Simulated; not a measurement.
A relaxation computed with an electronic-structure code, from input to last step.

```yaml
crystal:
  lattice:
    - [5.0545427975, 0.0, 0.0]
    - [0.0, 5.3013762866, 2.9742515213]
    - [0.0, -5.3013762866, 2.9742515213]
  atoms:
    - { symbol: Cs, position: [0.75, 0.3091788908, 0.6861722305] }
    - { symbol: Cs, position: [0.25, 0.6861722305, 0.3091788908] }
    - { symbol: Cu, position: [0.0, 0.9976813728, 0.9976813728] }
    - { symbol: Cu, position: [0.5, 0.9976813728, 0.9976813728] }
    - { symbol: O, position: [0.75, 0.8744827748, 0.1208033583] }
    - { symbol: O, position: [0.25, 0.1208033583, 0.8744827748] }
basis:
  ecutwfc: 420
kpoints:
  mp_grid: { grid: [6, 6, 6] }
hamiltonian:
  xc: pbe
scf:
  occupations: { method: gaussian, width: 0.02 }
output:
  forces: true
  stress: true
  eigenvalues: true
relax:
  adjacent_minimum: "off"
  f_tol: 0.01
  max_steps: 30
  cell: { stress_tol: 0.1, fix: [volume] }
```

```bash
dft run input.yaml --threads 1 --pin off --max-ram 2560MiB --backend cpu --events-out ev --progress --plain --runs-dir out
```

All numbers below come from DFT PBE, scalar-relativistic, plane waves, PAW.

The volume is held at 0.97 times that of the relaxed cell.

Of 5 frames 4 are shown, positions in Å and forces in eV/Å; the SCF threshold varies from step to step. Steps run on the plane waves of an earlier cell, with a Pulay correction in the pressure. The basis is chosen afresh for the last frame, the zero of the energies, and at times for earlier ones too; energy and pressure step there, also at an unchanged geometry.

```xyz
6
Lattice="5.0545 0.0000 0.0000 0.0000 5.3014 2.9743 0.0000 -5.3014 2.9743" Properties=species:S:1:pos:R:3:forces:R:3 pbc="T T T" step=1 free_energy_over_end_meV_per_atom=1.56 pressure_GPa=1.27
Cs    3.7909   -1.9986    2.9604    0.0000    0.0256   -0.0001
Cs    1.2636    1.9986    2.9604    0.0000   -0.0256   -0.0001
Cu    0.0000    0.0000    5.9347    0.0000    0.0000   -0.0005
Cu    2.5273    0.0000    5.9347    0.0000    0.0000   -0.0005
O     3.7909    3.9955    2.9602    0.0000   -0.3774    0.0006
O     1.2636   -3.9955    2.9602    0.0000    0.3774    0.0006
6
Lattice="5.0620 0.0000 0.0000 0.0000 5.2837 2.9798 0.0000 -5.2837 2.9798" Properties=species:S:1:pos:R:3:forces:R:3 pbc="T T T" step=2 free_energy_over_end_meV_per_atom=0.58 pressure_GPa=1.00
Cs    3.7965   -1.9717    2.9659    0.0000   -0.0040    0.0000
Cs    1.2655    1.9717    2.9659    0.0000    0.0040    0.0000
Cu    0.0000    0.0000    5.9458    0.0000    0.0000   -0.0003
Cu    2.5310    0.0000    5.9458    0.0000    0.0000   -0.0003
O     3.7965    3.9711    2.9658    0.0000   -0.2296    0.0003
O     1.2655   -3.9711    2.9658    0.0000    0.2296    0.0003
6
Lattice="5.0676 0.0000 0.0000 0.0000 5.2729 2.9826 0.0000 -5.2729 2.9826" Properties=species:S:1:pos:R:3:forces:R:3 pbc="T T T" step=3 free_energy_over_end_meV_per_atom=0.04 pressure_GPa=0.67
Cs    3.8007   -1.9664    2.9687    0.0000   -0.0029    0.0000
Cs    1.2669    1.9664    2.9687    0.0000    0.0029    0.0000
Cu    0.0000    0.0000    5.9514    0.0000    0.0000    0.0000
Cu    2.5338    0.0000    5.9514    0.0000    0.0000    0.0000
O     3.8007    3.9490    2.9687    0.0000   -0.0212    0.0000
O     1.2669   -3.9490    2.9687    0.0000    0.0212    0.0000
6
Lattice="5.0633 0.0000 0.0000 0.0000 5.2723 2.9855 0.0000 -5.2723 2.9855" Properties=species:S:1:pos:R:3:forces:R:3 pbc="T T T" step=5 free_energy_over_end_meV_per_atom=0.00 pressure_GPa=0.64
Cs    3.7975   -1.9670    2.9716    0.0000    0.0001    0.0000
Cs    1.2658    1.9670    2.9716    0.0000   -0.0001    0.0000
Cu    0.0000    0.0000    5.9571    0.0000    0.0000    0.0000
Cu    2.5316    0.0000    5.9571    0.0000    0.0000    0.0000
O     3.7975    3.9460    2.9716    0.0000   -0.0026    0.0000
O     1.2658   -3.9460    2.9716    0.0000    0.0026    0.0000
```

Time and hardware: the PBE fixed-volume relaxation behind this (6 atoms in its input) needed 2.5 min (wall time) on one thread (processor not recorded). The program was a development build.
